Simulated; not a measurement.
Computed with DFT PBE, scalar-relativistic, plane waves, PAW. All cells share a 420 eV cutoff and Γ-centred k meshes spaced about 0.3 Å⁻¹ or finer (0.25 for metals, 2π included). Collinear spin where magnetic atoms keep a moment.

Relaxed structures of CoSi, with energies over the first row. Coordination counts Si atoms around Co (those within 1.25 times the shortest such distance or 1.15 times the sum of covalent radii).

| # | form | sites | V (Å³/atom) | coordination | ΔE (meV/atom) | moments |
| --- | --- | --- | --- | --- | --- | --- |
| 1 | MnP type, Pnma | Co 4c; Si 4c | 11.7 | Co 6 | 0 | ferromagnetic moments up to 0.2 μB |
| 2 | CoSn type, P6/mmm | Co 3f; Si 2d, 1a | 12.6 | Co 6 | 90 | no moments |

A further structure, relaxed alike (no moments):

```
Co Si
1.0
     4.43072    0.00000    0.00000
     0.00000    4.43072    0.00000
     0.00000    0.00000    4.43072
Co Si
4 4
Direct
  0.14471 0.14471 0.14471
  0.64471 0.35529 0.85529
  0.85529 0.64471 0.35529
  0.35529 0.85529 0.64471
  0.84313 0.84313 0.84313
  0.34313 0.65687 0.15687
  0.15687 0.34313 0.65687
  0.65687 0.15687 0.34313
```

Q: Where does it fall in the ranking, and at what energy?

A: It is the lowest, 81 meV/atom below row 1, with space group P2_13 (No. 198) and 10.9 Å³/atom; it is of the FeSi (B20) type. Counting Si atoms around Co, this cell has Co 7 and row 1 has Co 6. Co has 7 Si at 2.31–2.43 Å and 6 Co at 2.72 Å; Si is surrounded by 7 Co at 2.31–2.43 Å and 6 Si at 2.74 Å.

Another magnetic order may lie lower. Trial moments fell under 0.15 μB along the way in P2_13 and P6/mmm; another start might hold them. With atoms moved at random, the further cell came back. Row 1 and row 2 had no clear such test and can be saddle points. The further cell has the structure into which a cell as deposited in COD relaxes. Some types were kept out of the candidates beforehand, so the set may lack a known form.

Wall time of the runs, where recorded: PBE cell relaxation (6 runs, 6 to 8 atoms), 75 s to 11 min each on one thread; PBE phonon run, 4.1 min on 3 threads. They ran on Intel Xeon at 2.5 GHz (Skylake/Cascade Lake). Launch command of the longest: `dft run input.yaml --threads 1 --pin off --max-ram 2560MiB --backend cpu --events-out ev --progress --plain --runs-dir out`. This isn't a like-for-like benchmark. The hosts were shared, so the times are rough. The program was a development build.
